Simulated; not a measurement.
A crystal relaxed with r2SCAN+rVV10 has space group P-3m1 (No. 164) and a = 3.568 Å, c = 4.763 Å.

```csv
atom,site,x,y,z
Ca,1a,0.0000,0.0000,0.0000
H,2d,0.3333,0.6667,0.5575
Xx,2d,0.3333,0.6667,0.7598
```

With r2SCAN the gap is 5.00 eV and direct, at Γ. With HSE06 the gap is 6.13 eV and direct, at Γ. Meshes: r2SCAN 12×12×6, HSE06 6×6×4. r2SCAN's ε∞ is 2.6 along x and y, 2.5 along z.

**Question.** Which element is Xx?
A. Se
B. O
C. S
D. Te

**Answer.** B. Xx is O: a 5-atom cell of CaO2H2 started from a crystallographic database with hydrogen sites as listed. Ca has 6 O at 2.36 Å; H has 1 O at 0.96 Å; O has 1 H at 0.96 Å and 3 Ca at 2.36 Å.

Spin-unpolarised throughout; all numbers are computed.

The meshes of the hybrids are coarse, so their gaps aren't converged to the digits shown.

Run times: 8 timed runs behind this (inputs of 5 atoms) needed 4 to 69 s of wall time each (median 36 s), on 4 threads of Intel Xeon at 2.5 GHz (Skylake/Cascade Lake). The hosts were shared, so the times are rough. The program was a development build.
